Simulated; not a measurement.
The system is ZnNi3C.

```
CELL_PARAMETERS angstrom
3.76625 0.00000 0.00000
0.00000 3.76625 0.00000
0.00000 0.00000 3.76625
ATOMIC_POSITIONS crystal
Zn 0.00000 0.00000 0.00000
Ni 0.50000 0.00000 0.50000
Ni 0.50000 0.50000 0.00000
Ni 0.00000 0.50000 0.50000
C 0.50000 0.50000 0.50000
```

The cell comes from a database or a generator and needn't be the stable form of this composition.

Base run:

- Program: an electronic-structure code
- Functional: PBE
- Potentials or basis: built-in PAW
- Cutoff: 420 eV (not typed: the program's choice for these potentials)
- k mesh: 6 × 6 × 6
- Occupations: fermi-dirac, width 0.05 eV
- Spin: collinear spin, ferromagnetic start
- Starting moments: [0.0, 1.5, 1.5, 1.5, 0.0] μB
- Fixed moment: 4.5 μB

Its results: pressure 16.3 GPa; site moments Zn +0.19; Ni +1.11; C +0.34 μB.

Question: The run is repeated on the same cell with these changes: fixed moment from 4.5 μB to 1.5 μB; moments at the start from [0.0, 1.5, 1.5, 1.5, 0.0] to [0.0, 0.5, 0.5, 0.5, 0.0]. What comes out?

Answer: Pressure 1.9 GPa; site moments Zn +0.01; Ni +0.40; C +0.13 μB.

Caveats: the total moment is fixed, so each spin has its own Fermi level; the thresholds are loose for stress.

Time and hardware: of two timed runs behind this (PBE single point; inputs of 5 atoms), the shorter took 4.2 s of wall time and the longer 5.4 s, on 2 threads of Arm Neoverse V1. Launch command: `dft run input.yaml --threads 2 --pin off --max-ram 5632MiB --backend cpu --events-out ev --progress --plain --runs-dir out`. The hosts were shared with other jobs. The program was a development build.
